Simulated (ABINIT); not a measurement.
Here is an ABINIT 10.8.3 (patched build) calculation.

The input run.abi:

```
# Pseudopotentials
pp_dirpath "./"
pseudos "As.LDA_PW-JTH.xml, Ga.LDA_PW-JTH.xml"

# Structure
acell 3.9078544988 3.9078544988 3.9078544988 Angstrom
rprim
    -0.6341203340     0.6734396075     0.3799611783
     0.6341203340    -0.6734396075     0.3799611783
     0.6341203340     0.6734396075    -0.3799611783
ntypat 2
znucl 33 31
natom 2
typat 1 2
xred
     0.9524160000     0.9524160000     0.0000000000
     0.6020630000     0.1020630000     0.5000000000
chkprim 0
chksymtnons 0
tolsym 1.0e-6

# Plane-wave basis
ecut 17.0
pawecutdg 34.0

# k points
kptopt 1
ngkpt 8 8 8
nshiftk 1
shiftk 0.0 0.0 0.0

# Exchange and correlation
ixc 7

# Bands and occupations
nband 18
occopt 3
tsmear 0.05 eV

# SCF cycle
nstep 100
tolvrs 1.0e-9

# Output
iomode 3
prtwf 0
prtden 0
prteig 0
prtebands 0
enunit 1

# Relaxation
ionmov 2
ntime 60
tolmxf 0.0005
optcell 2
dilatmx 1.08
ecutsm 0.5
```

Potentials or basis: JTH PAW LDA v2.0.

Command:

```bash
$ abinit run.abi > log 2>&1
```

(1) Predict the relaxed volume.

(2) Estimate the band gap on the k mesh.

Answers

(1) 17.82 Å³/atom.

(2) none (metal or under the smearing width).

Timing: the LDA cell relaxation behind this (2 atoms in its input) took 16 min of wall time on one thread of Intel Xeon Platinum 8488C (Sapphire Rapids). The host was shared with other jobs.
